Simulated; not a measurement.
A relaxation computed with an electronic-structure code, from input to last step.

```yaml
crystal:
  lattice:
    - [4.6927713705, -2.0993402008, 0.0090165523]
    - [4.6927713705, 2.0993402008, 0.0090165523]
    - [-1.7613754892, 0.0, 5.6103782328]
  atoms:
    - { symbol: Ti, position: [0.0, 0.0, 0.5] }
    - { symbol: Ti, position: [0.3348980069, 0.3348980069, 0.1693271771] }
    - { symbol: Ti, position: [0.6651019931, 0.6651019931, 0.8306728229] }
    - { symbol: Ti, position: [0.3490490269, 0.3490490269, 0.6772802091] }
    - { symbol: Ti, position: [0.6509509731, 0.6509509731, 0.3227197909] }
    - { symbol: O, position: [0.1708796813, 0.1708796813, 0.3449546354] }
    - { symbol: O, position: [0.8291203187, 0.8291203187, 0.6550453646] }
    - { symbol: O, position: [0.170760511, 0.170760511, 0.8306026083] }
    - { symbol: O, position: [0.829239489, 0.829239489, 0.1693973917] }
    - { symbol: O, position: [0.5, 0.5, 0.0] }
basis:
  ecutwfc: 420
kpoints:
  mp_grid: { grid: [10, 10, 8] }
hamiltonian:
  xc: pbesol
scf:
  occupations: { method: gaussian, width: 0.1 }
output:
  forces: true
  stress: true
  eigenvalues: true
relax:
  adjacent_minimum: "off"
  f_tol: 0.01
  max_steps: 30
  cell: { stress_tol: 0.1, fix: [volume] }
```

```bash
dft run input.yaml --threads 2 --pin off --max-ram 5120MiB --backend cpu --events-out ev --progress --plain --runs-dir out
```

Level of theory: DFT PBEsol, scalar-relativistic, plane waves, PAW.

The volume is held at 1.06 times that of the relaxed cell.

Of 4 frames 3 are shown, positions in Å and forces in eV/Å; the SCF threshold varies from step to step. Steps run on the plane waves of an earlier cell, with a Pulay correction in the pressure. The basis is chosen afresh for the last frame, the zero of the energies, and at times for earlier ones too; energy and pressure step there, also at an unchanged geometry.

```xyz
10
Lattice="4.6928 -2.0993 0.0090 4.6928 2.0993 0.0090 -1.7614 0.0000 5.6104" Properties=species:S:1:pos:R:3:forces:R:3 pbc="T T T" step=1 free_energy_over_end_meV_per_atom=0.48 pressure_GPa=-11.44
Ti   -0.8807    0.0000    2.8052    0.0000    0.0000    0.0000
Ti    2.8450    0.0000    0.9560   -0.0128    0.0000   -0.0442
Ti    4.7792    0.0000    4.6724    0.0128    0.0000    0.0442
Ti    2.0831    0.0000    3.8061   -0.0302    0.0000    0.0863
Ti    5.5411    0.0000    1.8223    0.0302    0.0000   -0.0863
O     0.9962    0.0000    1.9384    0.0507    0.0000    0.1066
O     6.6280    0.0000    3.6900   -0.0507    0.0000   -0.1066
O     0.1397    0.0000    4.6631    0.1375    0.0000   -0.0612
O     7.4845    0.0000    0.9653   -0.1375    0.0000    0.0612
O     4.6928    0.0000    0.0090    0.0000    0.0000    0.0000
10
Lattice="4.6914 -2.0978 0.0090 4.6914 2.0978 0.0090 -1.7609 0.0000 5.6163" Properties=species:S:1:pos:R:3:forces:R:3 pbc="T T T" step=2 free_energy_over_end_meV_per_atom=0.09 pressure_GPa=-11.15
Ti   -0.8804    0.0000    2.8081    0.0000    0.0000    0.0000
Ti    2.8421    0.0000    0.9547   -0.0075    0.0000   -0.0057
Ti    4.7798    0.0000    4.6797    0.0075    0.0000    0.0057
Ti    2.0871    0.0000    3.8125   -0.0118    0.0000    0.0511
Ti    5.5347    0.0000    1.8218    0.0118    0.0000   -0.0511
O     0.9996    0.0000    1.9493    0.0270    0.0000    0.0425
O     6.6222    0.0000    3.6850   -0.0270    0.0000   -0.0425
O     0.1485    0.0000    4.6627    0.0529    0.0000   -0.0169
O     7.4734    0.0000    0.9717   -0.0529    0.0000    0.0169
O     4.6914    0.0000    0.0090    0.0000    0.0000    0.0000
10
Lattice="4.6930 -2.0969 0.0096 4.6930 2.0969 0.0096 -1.7608 0.0000 5.6164" Properties=species:S:1:pos:R:3:forces:R:3 pbc="T T T" step=4 free_energy_over_end_meV_per_atom=0.00 pressure_GPa=-10.96
Ti   -0.8804    0.0000    2.8082    0.0000    0.0000    0.0000
Ti    2.8425    0.0000    0.9557   -0.0077    0.0000    0.0066
Ti    4.7827    0.0000    4.6799    0.0077    0.0000   -0.0066
Ti    2.0900    0.0000    3.8168    0.0056    0.0000    0.0098
Ti    5.5352    0.0000    1.8188   -0.0056    0.0000   -0.0098
O     1.0035    0.0000    1.9563    0.0036    0.0000   -0.0046
O     6.6217    0.0000    3.6793   -0.0036    0.0000    0.0046
O     0.1542    0.0000    4.6613   -0.0030    0.0000    0.0008
O     7.4710    0.0000    0.9743    0.0030    0.0000   -0.0008
O     4.6930    0.0000    0.0096    0.0000    0.0000    0.0000
```

Time: 2.9 min on 2 threads of Arm Neoverse V2 (shared host), peak memory 1.2 GiB.

Spin polarisation was left out, and a magnetic state may lie lower.